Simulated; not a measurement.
# ThTe: response to a displaced atom

ThTe is deformed so: atom 2 (Te) moved by (0.069, 0.069, 0.069) Å. What stress and forces result, by LAPW, PAW and all-electron datasets made for the crystal?

Method: DFT PBE, scalar-relativistic.

## 1. The system as given

Symmetry: Pm-3m, No. 221, cubic system. Conventional cell: a = 3.827 Å, b = 3.827 Å, c = 3.827 Å, α = 90.00°, β = 90.00°, γ = 90.00°. Th (site symmetry m-3m) is surrounded by 8 Te at 3.31 Å. Te (site symmetry m-3m) has 8 Th at 3.31 Å as nearest neighbours.

As a file:

```cif
data_structure
_symmetry_space_group_name_H-M 'P 1'
_symmetry_Int_Tables_number 1
_cell_length_a 3.8270
_cell_length_b 3.8270
_cell_length_c 3.8270
_cell_angle_alpha 90.000
_cell_angle_beta 90.000
_cell_angle_gamma 90.000
_cell_volume 56.05
loop_
_atom_site_label
_atom_site_type_symbol
_atom_site_fract_x
_atom_site_fract_y
_atom_site_fract_z
_atom_site_occupancy
Th1 Th 0.00000 0.00000 0.00000 1
Te1 Te 0.50000 0.50000 0.50000 1
```

Atoms are numbered in the order of the input: Th1, Te2.

## 2. After the deformation

Space group Pm-3m before, R3m after.

## 3. All-electron LAPW

Input file input.yaml:

```yaml
crystal:
  lattice:
    - [3.827, 0.0, 0.0]
    - [0.0, 3.827, 0.0]
    - [0.0, 0.0, 3.827]
  atoms:
    - { symbol: Th, position: [0.0, 0.0, 0.0] }
    - { symbol: Te, position: [0.5181034753, 0.5181034753, 0.5181034753] }
kpoints:
  mp_grid: { grid: [11, 11, 11] }
scf:
  occupations: { method: fermi_dirac, width: 0.05 }
hamiltonian:
  xc: pbe
  pseudopotentials: { kind: all_electron, lapw: { basis_error: 0.00025 } }
output:
  forces: true
  stress: true
  eigenvalues: true
```

The log of the run, shortened:

```text
LAPW: plane waves up to 7.247 Å⁻¹, error target 2.5e-4 eV per atom; small_component_spin mean_spin; Te in spheres of 1.609 Å, 24 of its electrons in bands, Dirac shells []; Th in spheres of 1.586 Å, 30 of its electrons in bands, Dirac shells []
[...]
Pseudopotentials: kind: all_electron
Pseudopotential: Th, LAPW, valence charge 30, Koelling and Harmon's equation, gaussian nucleus
Pseudopotential: Te, LAPW, valence charge 24, Koelling and Harmon's equation, gaussian nucleus
Functional definition: PBE
[...]
Crystal: 2 atoms, lattice volume = 56.050 Å³
Basis set: ecut = 200.11821488723155 eV, 365 PW (Γ), exchange–correlation at level 2
Bands: 33, of which v1, the nominal top of the filled ones, is band 27 counted from 1 (26 counted from 0)
Symmetry: 6 space group operations
Space group: R3m (ITA 160), of the structure as read, at distance tolerance 3.8e-5 Å
k-points: 146 of 1331 (time reversal used)
[...]
SCF iter   1: F=—  HF=-904189.372299 eV  |F-HF|=—  |Δ(HF+E_count)|=         —  Δρ=1.13e-2  dr2=1.17e-1  ethr=2.16e-4  ⟨swp⟩=2.7  Hψ=32261  notcnv=0
[...]
the basis was enlarged: its passes take 586.5 KiB over the memory plan, 1 of 1 planned eigensolver slots
[...]
SCF iter  10: F=-904189.305815 eV  HF=-904189.305815 eV  |F-HF|=6.86e-8  |Δ(HF+E_count)|=   7.44e-8  Δρ=8.43e-6  dr2=7.82e-8  ethr=4.36e-10  ⟨swp⟩=2.1  Hψ=14683  notcnv=0
[...]
SCF converged after 10 iterations
Free energy (F): -904189.305815 eV
[...]
E sigma→0 (E₀):  -904189.300562 eV
Entropy (-TS):   -0.010505 eV (-5.253 meV/atom)
Fermi energy:    20.080451 eV
[...]
--- Forces (eV/Å), atoms counted from 1 ---
  atom   1  Th     0.31879849     0.31879849     0.31879849
  atom   2  Te    -0.31880898    -0.31880898    -0.31880898
[...]
--- Stress (GPa, compression-positive) ---
        2.269403       0.344353       0.344353
        0.344353       2.269403       0.344353
        0.344353       0.344353       2.269403
  P = ⅓ Tr σ = 2.2694 GPa (22.694 kbar)
--- Band table (eV; the first three rows and the last of 146) ---
[...]
```

Wall time 40 s (1 thread, shared host).

This run gives: pressure 2.27 GPa; no gap; largest force 0.552 eV/Å.

## 4. PAW with frozen cores

input.yaml, as its differences from that of step 3:

```diff
@@ -14,3 +14,3 @@
   xc: pbe
-  pseudopotentials: { kind: all_electron, lapw: { basis_error: 0.00025 } }
+  pseudopotentials: { kind: paw }
 output:
@@ -19 +19,2 @@
   eigenvalues: true
+  efg: { contact_densities: true }
```

The log of the run, shortened:

```text
Te, Th: output.efg is read without spin–orbit coupling, which moves field gradients at and beside such atoms by some per cent and up to a factor of two; PAW files take it under magnetization.noncollinear and magnetization.spin_orbit
[...]
Pseudopotentials: kind: paw
Pseudopotential: Th, paw, valence charge 12, recommended cutoff 420 eV (normal)
Pseudopotential: Te, paw, valence charge 16, recommended cutoff 420 eV (normal)
[... 1 set-up line as earlier in the session ...]
[...]
Crystal: 2 atoms, lattice volume = 56.050 Å³
Basis set: ecut = 420 eV, 1045 PW (Γ), exchange–correlation on 54×54×54 points (8 copies of the dense FFT grid, shifted against one another)
Bands: 18, of which v1, the nominal top of the filled ones, is band 14 counted from 1 (13 counted from 0)
[... 2 set-up lines as earlier in the session ...]
[...]
  atom   1  Th     0.31845918     0.31845918     0.31845918
  atom   2  Te    -0.31847290    -0.31847290    -0.31847290
[...]
--- Stress (GPa, compression-positive) ---
        2.214409       0.344181       0.344181
        0.344181       2.214409       0.344181
        0.344181       0.344181       2.214409
  P = ⅓ Tr σ = 2.2144 GPa (22.144 kbar)
--- PAW observables at the nuclei: V_zz in 10²¹ V/m², potentials from the cell's mean, atoms counted from 1 ---
  atom   1  Th V_zz =    -0.823611   η = 0.0000   by run symmetry: allowed
            electrostatic potential = -20420.568119 V   contact ρ = 31074714.452533 e/Å³
  atom   2  Te V_zz =    -0.521944   η = 0.0000   by run symmetry: allowed
            electrostatic potential = -8656.153707 V   contact ρ = 1468703.221387 e/Å³
--- Band table (eV; the first three rows and the last of 146) ---
  k-point 0: bands = ["-24.4046", "-21.8443", "-21.8435", "-21.8435", "-21.8395", "-21.8395", "-2.0823", "-2.0731", "-2.0731", "2.5506", "13.3420", "13.3420", "13.6895", "13.9489", "13.9489", "17.0342", "17.0342", "17.0357"]
[...]
```

Run time: 8.9 s. Hardware: 1 thread, shared host.

In short: pressure 2.21 GPa; no gap; largest force 0.552 eV/Å; Vzz Th1 -0.82 (η = 0.00), Te2 -0.52 (η = 0.00) (10²¹ V/m²).

## 5. All-electron PAW on datasets made for the crystal

input.yaml, as its differences from that of step 4:

```diff
@@ -14,3 +14,3 @@
   xc: pbe
-  pseudopotentials: { kind: paw }
+  pseudopotentials: { kind: all_electron, datasets: crystal }
 output:
```

The log of the run, shortened:

```text
[...]
band count auto-derived: 27 (N_el = 28.0; filled up to band 14; 18 by the electrons, moments and atoms)
Te, Th: output.efg is read without spin–orbit coupling, which moves field gradients at and beside such atoms by some per cent and up to a factor of two; PAW files take it under magnetization.noncollinear and magnetization.spin_orbit
[...]
[... 1 set-up line as earlier in the session ...]
Pseudopotential: Th, paw, valence charge 12, recommended cutoff 280 eV (normal), Koelling and Harmon's equation, gaussian nucleus
Pseudopotential: Te, paw, valence charge 16, recommended cutoff 280 eV (normal), Koelling and Harmon's equation, gaussian nucleus
[... 1 set-up line as earlier in the session ...]
[...]
Crystal: 2 atoms, lattice volume = 56.050 Å³
Basis set: ecut = 280 eV, 619 PW (Γ), exchange–correlation on 48×48×48 points (8 copies of the dense FFT grid, shifted against one another)
[...]
Fermi energy:    20.080317 eV
[...]
  The terms above E_closure are by the made datasets' own strengths, without shells solved beside the bands.
--- Forces (eV/Å), atoms counted from 1 ---
  atom   1  Th     0.31869951     0.31869951     0.31869951
  atom   2  Te    -0.31869822    -0.31869822    -0.31869822
[...]
--- Stress (GPa, compression-positive) ---
        2.268239       0.344337       0.344337
        0.344337       2.268239       0.344337
        0.344337       0.344337       2.268239
  P = ⅓ Tr σ = 2.2682 GPa (22.682 kbar)
--- PAW observables at the nuclei: V_zz in 10²¹ V/m², potentials from the cell's mean, atoms counted from 1 ---
  atom   1  Th V_zz =    -0.841242   η = 0.0000   by run symmetry: allowed
            electrostatic potential = -20420.791860 V   contact ρ = 31047176.925608 e/Å³
  atom   2  Te V_zz =    -0.507190   η = 0.0000   by run symmetry: allowed
            electrostatic potential = -8656.117153 V   contact ρ = 1468544.339333 e/Å³
--- Band table (eV; the first three rows and the last of 146) ---
[... band rows left out ...]
[...]
```

It took 35 s on 1 thread, shared host.

Result: pressure 2.27 GPa; no gap; largest force 0.552 eV/Å; Vzz Th1 -0.84 (η = 0.00), Te2 -0.51 (η = 0.00) (10²¹ V/m²).

## 6. Side by side

Stress (GPa, compression positive):

```csv
method,xx,yy,zz,yz,xz,xy
LAPW,2.27,2.27,2.27,0.34,0.34,0.34
PAW,2.21,2.21,2.21,0.34,0.34,0.34
crystal datasets,2.27,2.27,2.27,0.34,0.34,0.34
```

Forces (eV/Å):

```csv
atom,LAPW x,LAPW y,LAPW z,PAW x,PAW y,PAW z,crystal datasets x,crystal datasets y,crystal datasets z
Th1,0.319,0.319,0.319,0.318,0.318,0.318,0.319,0.319,0.319
Te2,-0.319,-0.319,-0.319,-0.318,-0.318,-0.318,-0.319,-0.319,-0.319
```

| method | pressure (GPa) | largest force (eV/Å) | Vzz Th1 (10²¹ V/m²) | Vzz Te2 (10²¹ V/m²) | SCF cycles, all passes | time |
| --- | --- | --- | --- | --- | --- | --- |
| LAPW | 2.27 | 0.552 | – | – | 10 | 40 s |
| PAW | 2.21 | 0.552 | -0.82 | -0.52 | 6 | 8.9 s |
| crystal datasets | 2.27 | 0.552 | -0.84 | -0.51 | 10 | 35 s |

## 7. Summary of results

| quantity | value |
| --- | --- |
| pressure | LAPW 2.27, PAW 2.21, crystal datasets 2.27 GPa |
| largest shear or deviatoric stress (LAPW) | 0.34 GPa |
| force on Te2 along the move | -0.552 eV/Å |

In words: The force on Te2 points against the move, a stiffness of 4.60 eV/Å² with all periodic images moving together. No run of the undeformed cell stands beside it, so the pressure holds what the given cell had before the change. PAW: stress within 0.05 GPa of LAPW, forces within 1 meV/Å. Crystal datasets: stress within 0.01 GPa of LAPW, forces within 1 meV/Å. Spin-orbit coupling is left out, though the cell holds Th; in elements this heavy it can shift bands and gaps by tenths of an eV.
